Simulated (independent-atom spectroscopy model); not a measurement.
## Sr₃GaO₄F: ion backscattering

Material: Sr₃GaO₄F, density 5.281 g/cm³ (from a DFT-relaxed cell). Simulated ion backscattering from a thin film (Rutherford cross sections with L'Ecuyer screening, mean atomic weights, no energy loss or resonances); ideal resolution, and atoms about as light as the ion give no peak.

Input settings:

```yaml
task: "rbs"
elements: ["Sr", "Ga", "O", "F"]
counts: [3, 1, 4, 1]
density: 5.281   # g/cm^3
ion: "H"
ion_energy: 0.3   # MeV
scattering_angle: 160   # deg
```

Conditions: 0.3 MeV ¹H ions, scattering angle 160°.

```csv
energy (keV),assignment,relative intensity,kinematic factor,cross section (b/sr)
234.9,O,6.0,0.7830,0.970
244.2,F,1.9,0.8139,1.23
283.6,Ga,22.3,0.9455,14.5
286.9,Sr,100.0,0.9564,21.6
```

Question: How do the shares of the listed intensity compare with the atomic fractions?

Answer: Sr: 76.8 % of the intensity, 33.3 % of the atoms; Ga: 17.1 % of the intensity, 11.1 % of the atoms; O: 4.6 % of the intensity, 44.4 % of the atoms; F: 1.5 % of the intensity, 11.1 % of the atoms. The Rutherford cross section grows roughly as Z².
